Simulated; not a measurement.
A crystal relaxed with r2SCAN in a PAW code has space group Fd-3m:1 (No. 227) and a = 8.944 Å.

```json
{"atom": "Mg", "site": "8a", "x": "0.2500", "y": "0.2500", "z": "0.2500"}
{"atom": "In", "site": "16d", "x": "0.1250", "y": "0.8750", "z": "0.3750"}
{"atom": "Xx", "site": "32e", "x": "0.3689", "y": "0.8689", "z": "0.3689"}
```

r2SCAN gives a direct gap of 2.60 eV at Γ. With HSE06 the gap is 3.54 eV and direct, at Γ. The PBE gap is direct at Γ: 2.04 eV. Meshes: r2SCAN 6×6×6, HSE06 4×4×4, PBE 6×6×6. r2SCAN's ε∞ is 3.7 in all directions.

**Question.** Which element is Xx?
A. S
B. Se
C. Te
D. O

**Answer.** D. Xx is O: MgIn2O4 (Fd-3m) from a database of computed structures. Mg is surrounded by 4 O at 2.03 Å; In is surrounded by 6 O at 2.18 Å; O is surrounded by 1 Mg at 2.03 Å and 3 In at 2.18 Å.

No spin polarisation and no zero-point or thermal motion.

No spin-orbit coupling is included; it can move band edges with weight on the heavy atoms by tenths of an eV.

The meshes of the hybrids are coarse, so their gaps aren't converged to the digits shown.

For a response run the program warns that the ground state's bands aren't all converged, so ε∞ carries an extra error.

Cost: 7 timed runs behind this (inputs of 14 atoms) took 5.9 to 74 s of wall time each (median 13 s), on one NVIDIA H100 GPU, with 2 threads of AMD EPYC 7R13 (Zen 3). Among them: r2SCAN single point, 5.9 s; HSE06 single point, 74 s. The times give a sense of scale, and aren't a controlled comparison. The hosts were shared, so the times are rough. The program was a development build.
